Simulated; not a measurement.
## TiO2 with Zr replacing Ti — gradients around a point defect

Defect: Zr replacing Ti, neutral cell, 48 atoms; a supercell of TiO2 (space group C2/m) built from a computed structure from the Materials Project (it need not be an observed phase), with the ions relaxed around the defect (PBE).

Space group Cm (No. 8); a = 13.2324, b = 7.5339, c = 12.1563 Å, β = 104.43°.

```
site  Wyckoff  site symmetry       x       y       z
  Zr       2a              m  0.9555  0.0000  0.1925
 Ti2       2a              m  0.4576  0.0000  0.1965
 Ti3       4b              1  0.2059  0.7512  0.6949
 Ti5       2a              m  0.3044  0.0000  0.8993
 Ti6       2a              m  0.8025  0.0000  0.8933
 Ti7       4b              1  0.0553  0.2520  0.4039
 Ti9       2a              m  0.0441  0.0000  0.8058
Ti10       2a              m  0.5421  0.0000  0.8042
Ti11       4b              1  0.7927  0.2507  0.3063
Ti13       2a              m  0.6942  0.0000  0.0978
Ti14       2a              m  0.1996  0.0000  0.0993
Ti15       4b              1  0.9441  0.7504  0.6012
 O17       2a              m  0.1590  0.0000  0.9391
 O18       2a              m  0.6515  0.0000  0.9403
 O19       4b              1  0.9051  0.2494  0.4431
 O21       2a              m  0.0381  0.0000  0.3687
 O22       2a              m  0.5366  0.0000  0.3664
 O23       4b              1  0.2834  0.7508  0.8599
 O25       2a              m  0.9351  0.0000  0.8662
 O26       2a              m  0.4336  0.0000  0.8648
 O27       4b              1  0.6846  0.2490  0.3670
 O29       2a              m  0.8373  0.0000  0.0498
 O30       2a              m  0.3486  0.0000  0.0577
 O31       4b              1  0.0937  0.7477  0.5603
 O33       2a              m  0.8065  0.0000  0.2647
 O34       2a              m  0.3032  0.0000  0.2649
 O35       4b              1  0.0541  0.7502  0.7642
 O37       2a              m  0.0702  0.0000  0.1201
 O38       2a              m  0.5662  0.0000  0.1359
 O39       4b              1  0.3135  0.7491  0.6325
 O41       2a              m  0.1943  0.0000  0.7337
 O42       2a              m  0.6943  0.0000  0.7356
 O43       4b              1  0.9456  0.2581  0.2411
 O45       2a              m  0.9657  0.0000  0.6388
 O46       2a              m  0.4643  0.0000  0.6379
 O47       4b              1  0.7196  0.2478  0.1388
```

One atom of each set is listed; the run and its k-mesh use a cell of 48 atoms with edges of 7.61, 7.61, 15.58 Å.

The numbers come from a DFT calculation (PBE, plane waves and PAW, scalar-relativistic, 420 eV cutoff, Γ-centred 3×3×2 k-points, Fermi–Dirac smearing 0.01 eV).

Conventions: |V_zz| ≥ |V_yy| ≥ |V_xx|, η = (V_xx − V_yy)/V_zz, C_Q = eQV_zz/h.

Moments used: Q(91Zr) = -176.0 mb; Q(17O) = -25.58 mb; Q(47Ti) = 302.0 mb.

The last gradient column comes from a run on the pure host: its own cell of 12 atoms at the same lattice, PBE, 8×8×4 k-points, ions relaxed with PBE. Small differences can come from the two k-meshes.

Task: What gradients do the nuclei at and around the defect feel?

Result: The run is not spin-polarised.

| site | atoms alike | distance (Å) | to the next image (Å) | V_zz (10²¹ V/m²) | η | C_Q (MHz) | V_zz (η) in the pure host |
| --- | --- | --- | --- | --- | --- | --- | --- |
| Zr | 1 | 0.00 | 7.53 | -1.60 | 0.91 | 6.83 | Ti -0.53 (0.70) |
| O37 | 1 | 1.94 | 6.22 | 0.55 | 0.64 | -0.342 | 1.14 (0.73) |
| O29 | 1 | 2.03 | 6.86 | 0.98 | 0.18 | -0.607 | 1.65 (0.08) |
| O43 | 2 | 2.05 | 5.63 | -1.71 | 0.24 | 1.06 | 1.87 (0.94) |
| O21 | 1 | 2.15 | 7.43 | 3.37 | 0.24 | -2.08 | 2.78 (0.86) |
| O33 | 1 | 2.35 | 5.87 | 2.05 | 0.69 | -1.27 | 1.87 (0.94) |
| Ti7 | 2 | 3.20 | 6.20 | 2.29 | 0.95 | 16.7 | -1.72 (0.82) |
| Ti13 | 1 | 3.36 | 5.23 | 2.40 | 0.31 | 17.6 | -1.72 (0.82) |
| Ti11 | 2 | 3.41 | 4.72 | -0.50 | 0.14 | -3.68 | -0.53 (0.70) |
| Ti14 | 1 | 3.68 | 5.00 | -2.33 | 0.66 | -17.0 | -1.72 (0.82) |
| Ti2 | 1 | 3.77 | 3.77 | -1.93 | 0.45 | -14.1 | -0.53 (0.70) |
| Ti3 | 2 | 6.41 | 6.46 | -1.05 | 0.74 | -7.68 | -0.53 (0.70) |
| O46 | 1 | 6.57 | 6.57 | 2.84 | 0.77 | -1.76 | 2.78 (0.86) |

The nearest sites are listed, then the nearest (where missing) and the farthest of each element, and those where the tensor moves most: 13 of 36 sites, with |V_zz| up to 2.95 on the others.

Against the pure host, among the host's own atoms, the gradient tensor moves most on Ti14 at 3.68 Å, by 3.38 along its most changed direction (V_zz from -1.72 to -2.33, now along another axis); on O46, the farthest listed (6.57 Å), it moves by 0.13. On O37, O43, Ti7, Ti13, Ti14 and Ti2 the largest value lies along another axis than in the host, so the two V_zz can't be compared directly.

The impurity has 6 O at 1.94–2.35 Å.

The defect repeats with the cell of 48 atoms, so it feels its images. Ti2, Ti3 and O46 lie about as near to a second image as to the first, so V_zz and η there (zeros too) aren't those beside a lone defect. The relaxation keeps the site symmetry m of the start, so the impurity can move only within its mirror plane; a start off the site could end lower. Without spin–orbit coupling (the program notes it for Zr) the gradients can shift by some per cent, and by up to a factor of two, as the program warns. Where η is near 1 the sign of V_zz means little.

The relaxation (7 steps) took 4.2 min of wall time (15 min of CPU time) and 3.6 GiB at its peak, on 4 threads of Arm Neoverse V2 (aarch64; 8 cores open to the job, memory cap 8.0 GiB, no GPU), a shared host with a load of 0.5 a core.
